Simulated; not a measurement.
# K3Sb: how well frozen cores do

Aim: solve K3Sb at one geometry with LAPW, all electrons, PAW with frozen cores and datasets made for this crystal, and see where they agree.

Program: an electronic-structure code. Level of theory: DFT r²SCAN, scalar-relativistic. These are calculated values, not measurements.

## 1. The system as given

Symmetry: Fm-3m, No. 225, cubic system. Conventional cell: a = 8.455 Å, b = 8.455 Å, c = 8.455 Å, α = 90.00°, β = 90.00°, γ = 90.00°. Around K (site symmetry m-3m) lie 8 K at 3.66 Å. Around K (site symmetry -43m) lie 4 K at 3.66 Å and 4 Sb at 3.66 Å. Around Sb (site symmetry m-3m) lie 8 K at 3.66 Å.

Coordinates:

```cif
data_structure
_symmetry_space_group_name_H-M 'Fm-3m'
_symmetry_Int_Tables_number 225
_cell_length_a 8.4551
_cell_length_b 8.4551
_cell_length_c 8.4551
_cell_angle_alpha 90.000
_cell_angle_beta 90.000
_cell_angle_gamma 90.000
_cell_volume 604.45
loop_
_atom_site_label
_atom_site_type_symbol
_atom_site_symmetry_multiplicity
_atom_site_Wyckoff_symbol
_atom_site_fract_x
_atom_site_fract_y
_atom_site_fract_z
_atom_site_occupancy
K1 K 4 b 0.50000 0.00000 0.00000 1
K2 K 8 c 0.25000 0.25000 0.75000 1
Sb1 Sb 4 a 0.00000 0.00000 0.00000 1
```

The file gives the conventional cell by its symmetry; the runs use the cell typed in the input.

Structure from a Materials Project entry, not relaxed further.

Atoms are numbered in the order of the input: K1, K2, K3, Sb4.

## 2. LAPW, all electrons

Input file input.yaml:

```yaml
crystal:
  lattice:
    - [0.0, 4.2275645498, 4.2275645498]
    - [4.2275645498, 0.0, 4.2275645498]
    - [4.2275645498, 4.2275645498, 0.0]
  atoms:
    - { symbol: K, position: [0.5, 0.5, 0.5] }
    - { symbol: K, position: [0.75, 0.75, 0.75] }
    - { symbol: K, position: [0.25, 0.25, 0.25] }
    - { symbol: Sb, position: [0.0, 0.0, 0.0] }
kpoints:
  mp_grid: { grid: [6, 6, 6] }
  band_path:
    path:
      - [0.0, 0.0, 0.0]
      - [0.5, 0.0, 0.5]
      - [0.625, 0.25, 0.625]
      - [0.375, 0.375, 0.75]
      - [0.0, 0.0, 0.0]
      - [0.5, 0.5, 0.5]
      - [0.5, 0.25, 0.75]
      - [0.5, 0.0, 0.5]
    npoints: 8
scf:
  occupations: { method: fermi_dirac, width: 0.02 }
hamiltonian:
  xc: r2scan
  pseudopotentials: { kind: all_electron, lapw: { basis_error: 0.0005 } }
output:
  forces: true
  stress: true
  eigenvalues: true
  fatbands: true
  populations: true
  dos: { projected: true, de: 0.2, e_range: [-14, 8] }
```

## 3. PAW with frozen cores

input.yaml, as its differences from that of step 2:

```diff
@@ -27,3 +27,3 @@
   xc: r2scan
-  pseudopotentials: { kind: all_electron, lapw: { basis_error: 0.0005 } }
+  pseudopotentials: { kind: paw }
 output:
@@ -32,4 +32,5 @@
   eigenvalues: true
-  fatbands: true
+  efg: { contact_densities: true }
   populations: true
+  bader: true
   dos: { projected: true, de: 0.2, e_range: [-14, 8] }
```

## 4. Datasets made for this crystal

input.yaml, as its differences from that of step 3:

```diff
@@ -27,3 +27,3 @@
   xc: r2scan
-  pseudopotentials: { kind: paw }
+  pseudopotentials: { kind: all_electron, datasets: crystal }
 output:
@@ -33,4 +33 @@
   efg: { contact_densities: true }
-  populations: true
-  bader: true
-  dos: { projected: true, de: 0.2, e_range: [-14, 8] }
```

(Steps that only read results are left out.)

**Question.** What will these runs give? Wanted: pressure; gap; Bader charges.

The runs gave:

| quantity | value |
| --- | --- |
| pressure | LAPW -0.01, PAW -0.01, crystal datasets -0.01 GPa |
| gap (LAPW) | 1.34 eV, direct at Γ |
| Bader charges (PAW) | K1 +0.73, K2 +0.70, Sb4 -2.13 e |

**Reading.** The pressure is within half a GPa of zero, so the volume is close to equilibrium at this level. A gap opens: 1.34 eV, direct at Γ. Spin-orbit coupling is left out, though the cell holds Sb; it can shift such gaps by tenths of an eV. Sb 5p states make 84 % of the projected weight in the top eV of the valence band. The projection holds only the free atom's occupied shells (K 4s, Sb 5s, Sb 5p in this range). PAW lies less than 0.01 GPa from LAPW in pressure and less than 0.01 eV in the gap.

These are semilocal Kohn-Sham gaps, which aren't the measured quantity. Such gaps usually fall short of the measured ones; spin-orbit coupling, left out here, narrows gaps with Sb, so the two errors partly cancel.

Run times: 3 timed runs behind this (inputs of 4 atoms) took 25 to 34 s of wall time each, on one thread (processor not recorded). The program was a development build.
